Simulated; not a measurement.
A run on ZrIr that went wrong

Someone meant to compute ZrIr with PBE, plane waves and PAW and wrote this input.

```yaml
crystal:
  lattice:
    - [3.318, 0.0, 0.0]
    - [0.0, 3.318, 0.0]
    - [0.0, 0.0, 3.318]
  atoms:
    - { symbol: Zr, position: [0.5, 0.5, 0.5] }
    - { symbol: Ir, position: [0.0, 0.0, 0.0] }
basis:
  ecutwfc: 110
kpoints:
  mp_grid: { grid: [12, 12, 12] }
hamiltonian:
  xc: pbe
scf:
  occupations: { method: gaussian, width: 0.1 }
output:
  forces: true
  stress: true
  eigenvalues: true
```

From the log (HF is the Harris–Foulkes energy, dr2 the density residual in eV):

```text
Warning: basis.ecutwfc = 110 eV is below the records' recommended 420 eV, and the density's cutoff is lower with it unless basis.ecutrho_ratio is high enough to keep the records' density cutoff: compare with a run at a higher cutoff
Pseudopotential: Zr, paw, valence charge 12, recommended cutoff 420 eV (normal)
Pseudopotential: Ir, paw, valence charge 17, recommended cutoff 420 eV (normal)
Crystal: 2 atoms, lattice volume = 36.528 Å³
Basis set: ecut = 110 eV, 93 PW (Γ), exchange–correlation on 24×24×24 points (8 copies of the dense FFT grid, shifted against one another)
Bands: 19, of which v1, the nominal top of the filled ones, is band 15 counted from 1 (14 counted from 0)
Symmetry: 48 space group operations
Space group: Pm-3m (ITA 221), of the structure as read, at distance tolerance 3.3e-5 Å
k-points: 84 of 1728
Initial density: superposition of atomic densities, corrected by the library's trained network
SCF iter   1: HF=-16010.678513 eV  Δρ=5.18e-1  dr2=1.05e2
SCF iter   2: HF=-15987.894906 eV  Δρ=3.72e-1  dr2=6.28e1
SCF iter   3: HF=-15964.291920 eV  Δρ=7.05e-2  dr2=2.11e0
SCF iter   4: HF=-15963.689345 eV  Δρ=1.52e-2  dr2=1.86e-1
   ...
SCF iter   7: HF=-15963.629306 eV  Δρ=1.47e-4  dr2=1.40e-5
SCF iter   8: HF=-15963.629303 eV  Δρ=5.89e-5  dr2=1.94e-6
SCF iter   9: F=-15963.629303 eV  HF=-15963.629303 eV  Δρ=1.04e-5  dr2=5.87e-8
the search or the solves at the SCF's close seem to have found levels that the self-consistency loop had missed (the run counts 1). By its estimate they hold under 1e-12 electrons; where the run keeps them, the occupations were computed again with them
Error: refused after 9 iterations: one_centre_occupation = 2.05e0 (threshold 2.00e0); read on the Ir atom at site 1 (counted from 0), in its partial waves of l = 1. The loop had accepted its state. The figure is how many electrons the atom's PAW partial-wave expansion lays in one spin orbital inside its sphere …
```

Question: What is the cause?
A. A Hubbard U on a shell that the atom lacks
B. Plain mixing at a large step in a long cell
C. A cutoff far under the potentials' need
D. Lattice vectors converted from bohr twice
E. One k-point for a metal

Answer: C. The plane waves can't represent the pseudo-wavefunctions. The cure is the recommended cutoff.

Fix:

```diff
 basis:
-  ecutwfc: 110
+  ecutwfc: 420
```

The mended run converges, with a pressure of -2.26 GPa, no gap.

Of two timed runs behind this (inputs of 2 atoms; 1 unconverged or failed), the shorter lasted 0.63 s of wall time and the longer 1.6 s, on 2 threads (processor not recorded). The program was a development build.
